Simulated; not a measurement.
In2O3: Se on an O site

Computed with a plane-wave PAW code (scalar-relativistic, PAW set soft_2): PBE, no spin polarisation, 420 eV cutoff, k-mesh 2×2×2 shifted by half a step.

The relaxed host crystal (Kohn–Sham gap 0.96 eV):

```xyz
10
Lattice="2.7876 1.6094 4.9190 -2.7876 1.6094 4.9190 0.0000 -3.2189 4.9190" Properties=species:S:1:pos:R:3 pbc="T T T"
In    0.0000    0.0000    9.4858
In    0.0000    0.0000   12.6498
In    0.0000    0.0000    5.2713
In    0.0000    0.0000    2.1073
O    -1.9609   -0.1775    6.1488
O     0.8267    1.7869    6.1488
O     1.1342   -1.6094    6.1488
O     1.9609    0.1775    8.6083
O    -1.1342    1.6094    8.6083
O    -0.8267   -1.7869    8.6083
```

Supercell of 40 atoms, rows of the matrix [[-1,1,1],[1,-1,1],[1,1,-1]] times the cell vectors; Se on an O site at (0.047, 0.750, 0.453) in fractions of the cell above. Atoms are relaxed at the host's cell.

Distances from the Se atom (Å), by shell of the perfect crystal:

| shell | perfect crystal | relaxed, charge 0 |
| --- | --- | --- |
| 2 In | 2.16 | 2.43 |
| 2 In | 2.29 | 2.54 |
| 2 O | 2.86 | 3.04 |
| 2 O | 2.98 | 3.09 |

```tsv
charge	gap of the cell on the mesh (eV)	carriers
0	2.00	none in the bands
```

On this mesh the host's own supercell has a gap of 2.39 eV.

Formation energy of the neutral defect: 4.22 eV, taking atoms from and to the elements' standard states (no corrections for gases), so it belongs to those chemical potentials alone.

Relaxed cell at charge 0:

```
In2O3 Se_O charge 0
1.0
    -5.5752   -3.2189    4.9190
     5.5752   -3.2189    4.9190
     0.0000    6.4377    4.9190
In Se O
16 1 23
Direct
  0.6443 0.6367 0.6418
  0.1443 0.1396 0.6456
  0.1418 0.6569 0.1355
  0.6393 0.1379 0.1269
  0.8645 0.8431 0.8582
  0.3544 0.3604 0.8557
  0.3582 0.8633 0.3557
  0.8731 0.3621 0.3607
  0.3172 0.3762 0.3489
  0.8555 0.8618 0.3584
  0.8654 0.3634 0.8593
  0.3611 0.8519 0.8555
  0.1407 0.1366 0.1346
  0.6416 0.6382 0.1445
  0.6511 0.1238 0.6828
  0.1445 0.6481 0.6389
  0.5868 0.2500 0.4132
  0.1022 0.7521 0.3954
  0.1036 0.2500 0.8964
  0.6046 0.7479 0.8978
  0.2381 0.4017 0.6030
  0.7563 0.8902 0.6080
  0.7534 0.3986 0.0990
  0.2536 0.8991 0.0977
  0.3920 0.6098 0.2437
  0.9010 0.1014 0.2466
  0.9023 0.6009 0.7464
  0.3970 0.0983 0.7619
  0.4022 0.7500 0.5978
  0.9041 0.2507 0.6085
  0.8971 0.7500 0.1029
  0.3915 0.2493 0.0959
  0.6045 0.3974 0.7645
  0.1055 0.8958 0.7508
  0.0940 0.4078 0.2295
  0.6017 0.8934 0.2439
  0.7561 0.6066 0.3983
  0.2355 0.1026 0.3955
  0.2492 0.6042 0.8945
  0.7705 0.0922 0.9060
```

Caveats: semilocal functionals make gaps too small, which shifts levels too; small supercell, so energies and levels can be off by tenths of an eV; the atoms kept the symmetry of the start, so a distorted state could lie lower.

Selenium replaces oxygen isovalently, which fits the absence of band carriers in the neutral cell. The main response is steric: the larger, softer selenide ion pushes the nearest In shell from 2.16 to 2.43 Å and the next from 2.29 to 2.54 Å, while the neighbouring oxygens move away less. The formation energy of 4.22 eV probably reflects this strain together with the loss of strong, ionic In–O bonds in favour of weaker In–Se ones. It would fall under oxygen-poorer conditions at a fixed selenium chemical potential.

The gap of 2.00 eV should be compared with the 2.39 eV of the host on the same mesh, not with 0.96 eV, because the shifted mesh misses the minimum of the strongly dispersive In 5s conduction band at the zone centre. The narrowing suggests filled Se 4p states above the O 2p valence band, since Se 4p lies higher in energy. However, the gap alone cannot separate this from a lowering of the conduction band, nor show whether such states could trap a hole.

Timing: 4 of the runs behind this (inputs of 10 to 40 atoms) took 3.6 to 74 s of wall time each, on 8 threads of Arm Neoverse V1. Among them: PBE single point (40 atoms), 3.6 s; PBE cell relaxation (10 atoms), 18 s; PBE relaxation (40 atoms), 74 s. Launch command: `dft run input.yaml --threads 8 --pin off --max-ram 16384MiB --backend cpu --events-out ev --progress --plain --runs-dir out`. The times give a sense of scale, and aren't a controlled comparison. The machines were shared, so the times are rough. The program was a development build.
